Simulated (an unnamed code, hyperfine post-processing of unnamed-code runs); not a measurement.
# From spin density to shift: 31P in Li2FeP2O7

A spin-polarised calculation (DFT, PBEsol+U, plane-wave PAW, default files (PAW set soft_2), collinear spin, scalar-relativistic; the unnamed code) with all Fe moments parallel (S = 2 each) puts a spin density ρ↑ − ρ↓ of 0.09484 e/Å³, counted along the moments, at one P nucleus (2 Fe through links of 113 to 122° (2)). Take g = 2, spin-only moments and Θ = 0 K (a pure Curie law); γ/2π of 31P is 17.2515 MHz/T.

**Task.** Find the contact field, the hyperfine constant and the contact shift at 298 K and 400 K, supposing that the crystal is a paramagnet with these local moments at both.

1. A spin density ρ_s carries a moment density μB ρ_s, and the contact field is B_c = (2μ₀/3) μB ρ_s. For 1 e/Å³ that is 7.769 T, so B_c = 0.7368 T.

2. With H = A S·I summed over the ions, A = γB_c/(2πS) = 17.2515 × 0.7368 / 2 = 6.36 MHz.

3. In a field B0 the paramagnet reaches only a fraction of saturation, M/M_sat = g μB (S + 1) B0 / [3 k_B (T − Θ)]. At 298 K this is 4.5081e-03 per tesla, or 2.12 % at 4.7 T.

4. The shift is that fraction of B_c over B0, so B0 drops out: δ = 0.7368 × 4.5081e-03 × 10⁶ = 3320 ppm at 298 K.

5. At 400 K it scales by (298 − Θ)/(400 − Θ) = 0.745, to 2470 ppm.

6. The sign says that the spin at the nucleus is parallel to the Fe moments, as where half-filled orbitals delocalise onto the site. Over this level and the 2 others of the session's ladder with the same moment and an open gap (any hybrids aside), the field runs from 0.721 to 0.744 T. Orbital and pseudocontact parts are not included.

Measured cost: 80 s on 4 threads of Arm Neoverse V2, shared host (unnamed code, SCF and fields at the nuclei, PBEsol+U, spin-polarised, Li2FeP2O7, 24 atoms, k-mesh 3×5×3, cutoff 420 eV).

[Hosts, paths, dates, database ids (printed as entryN), source tags and the programs' standing remarks are cut or masked in the printed files.]
